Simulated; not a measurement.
Runs of the program on AlGaN2. It takes space group P3m1 (No. 156, trigonal). The conventional cell has a = 3.145 Å, b = 3.145 Å, c = 5.097 Å, α = 90.00°, β = 90.00°, γ = 120.00°. Around Ga (site symmetry 3m) lie 4 N at 1.93 to 1.96 Å. Around Al (site symmetry 3m) lie 4 N at 1.89 to 1.90 Å. N (site symmetry 3m) is surrounded by 1 Al at 1.89 Å and 3 Ga at 1.93 Å. N (site symmetry 3m) has 3 Al at 1.90 Å and 1 Ga at 1.96 Å as nearest neighbours. The cell comes from a database or a generator and needn't be the stable form of this composition.

```tsv
task	level	k mesh	cutoff (eV)	smearing	points for each segment of the path	gap on the mesh (eV)	pressure (GPa)	V0 of scaled cells (Å³/atom)	B0 (GPa)	largest force (eV/Å)
band structure	r2SCAN	10 × 10 × 5	500	fermi-dirac 0.05 eV	14	3.37	-0.4	-	-	0.08
band structure	PBE	10 × 10 × 5	420	fermi-dirac 0.05 eV	14	2.88	5.0	-	-	(c)
band structure	PBEsol	10 × 10 × 5	420	fermi-dirac 0.05 eV	14	(d)	0.2	-	-	(b)
equation of state	PBEsol	10 × 10 × 5	420	fermi-dirac 0.05 eV	-	-	-	10.93	195	-
equation of state	LDA	10 × 10 × 5	420	fermi-dirac 0.05 eV	-	-	-	(a)	207	-
Born charges and dielectric tensor	PBE	8 × 8 × 6	420	fixed	-	2.88	-	-	-	-
equation of state	r2SCAN	10 × 10 × 5	500	fermi-dirac 0.05 eV	-	-	-	10.90	204	-
band structure	LDA	10 × 10 × 5	420	fermi-dirac 0.05 eV	14	2.89	-5.0	-	-	0.18
```

Alike in all rows: potentials or basis built-in PAW; no spin polarisation; cell as given.

**Question.** Estimate the missing entries.

**Answer.** (a) 10.64; (b) 0.14; (c) 0.03; (d) 2.82.

Caveats: the PAW data sets come from PBE, with cores solved anew for the run's functional, which leaves a small shift of forces and pressure (some runs); the cell was scaled at fixed shape and fractional positions, which overstates the stiffness of a crystal with free parameters, most of all of layers and chains (some runs); the PAW data sets were made with another functional, which shifts forces and pressure a little (some runs).

A k mesh can miss the band edges, and the runs leave out spin-orbit coupling on Ga.

Cost: 8 timed runs behind this (inputs of 4 atoms) took 6.5 to 73 s of wall time each (median 17 s), on one thread of Intel Xeon at 2.3 GHz. Of these: PBE band structure, 6.5 s; PBEsol band structure, 6.6 s; LDA band structure, 8.6 s; LDA equation of state, 19 s; PBEsol equation of state, 20 s; r2SCAN equation of state, 40 s. Launch command of the longest: `dft run input.yaml --threads 1 --pin off --max-ram 3584MiB --backend cpu --events-out ev --progress --plain --runs-dir out`. This isn't a like-for-like benchmark. The hosts were shared, and the program was a development build.
